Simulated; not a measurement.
# HfH₈S₂O₁₂: Quadrupolar parameters

The cell is a refined structure from the COD whose atoms were relaxed with PBE, the cell held.

Space group Fddd:1 (No. 70); a = 5.4884, b = 11.6086, c = 25.8710 Å.

| site | Wyckoff | site symmetry | x | y | z |
| --- | --- | --- | --- | --- | --- |
| Hf | 8a | 222 | 0.2500 | 0.2500 | 0.2500 |
| H3 | 32h | 1 | 0.5085 | 0.7689 | 0.3503 |
| H11 | 32h | 1 | 0.4359 | 0.3785 | 0.8169 |
| S | 16g | ..2 | 0.5000 | 0.5000 | 0.3069 |
| O23 | 32h | 1 | 0.0318 | 0.3063 | 0.3159 |
| O31 | 32h | 1 | 0.7194 | 0.4796 | 0.3391 |
| O39 | 32h | 1 | 0.5309 | 0.6020 | 0.2724 |

One atom of each set is listed; the run and its k-mesh use a cell of 46 atoms with edges of 14.18, 13.22, 6.42 Å.

All values are calculated (DFT, PBE, plane waves and PAW, scalar-relativistic, 420 eV cutoff, Γ-centred 4×4×4 k-points, Fermi–Dirac smearing 0.02 eV), not measured.

V_zz is the principal component of the electric field gradient with the largest magnitude, η = (V_xx − V_yy)/V_zz and C_Q = eQV_zz/h.

¹⁷⁷Hf: I = 7/2, Q = 3365 mb; H-2: I = 1, Q = 2.858 mb; 33S: I = 3/2, Q = -69.40 mb; O-17: I = 5/2, Q = -25.58 mb. Nuclear quadrupole moments: year-2017 set (Pyykkö).

```json
{"site": "Hf", "atoms": "2", "first shell": "8 O at 2.18 Å", "V_zz (10²¹ V/m²)": "13.94", "η": "0.36", "C_Q (MHz)": "1134"}
{"site": "H3", "atoms": "8", "first shell": "1 O at 1.00 Å; also 1 O at 1.65 Å", "V_zz (10²¹ V/m²)": "2.94", "η": "0.16", "C_Q (MHz)": "0.203"}
{"site": "H11", "atoms": "8", "first shell": "1 O at 0.99 Å; also 1 O at 1.77 Å", "V_zz (10²¹ V/m²)": "3.25", "η": "0.14", "C_Q (MHz)": "0.225"}
{"site": "S", "atoms": "4", "first shell": "4 O at 1.48–1.49 Å", "V_zz (10²¹ V/m²)": "-1.55", "η": "0.32", "C_Q (MHz)": "2.60"}
{"site": "O23", "atoms": "8", "first shell": "2 H at 0.99–1.00 Å, 1 Hf at 2.18 Å", "V_zz (10²¹ V/m²)": "-14.43", "η": "0.44", "C_Q (MHz)": "8.93"}
{"site": "O31", "atoms": "8", "first shell": "1 S at 1.48 Å; also 2 H at 1.65–1.77 Å", "V_zz (10²¹ V/m²)": "13.61", "η": "0.19", "C_Q (MHz)": "-8.42"}
{"site": "O39", "atoms": "8", "first shell": "1 S at 1.49 Å, 1 Hf at 2.18 Å, angle 148°", "V_zz (10²¹ V/m²)": "14.86", "η": "0.17", "C_Q (MHz)": "-9.19"}
```

At H3 and H11 V_zz points along its bond to O (within 3°) in each case. At O23 V_zz stands upright on the plane through its three neighbours (within 1°). At O31 V_zz points along its bond to S (within 2°).

Without spin–orbit coupling the gradients at and beside Hf can be off by some per cent, at some sites by more. The lattice is static: at room temperature water may turn and average the couplings of its hydrogen. The entry's hydrogen positions were far off; the other atoms hardly move on relaxation.

Timing: the run behind this (46 atoms in its input) took 13 min on one thread of Arm Neoverse V2. The command was `dft run input.yaml --threads 1 --pin off --max-ram 3072MiB --backend cpu --events-out ev --progress --plain --runs-dir out`. The host was shared, and the program was a development build.
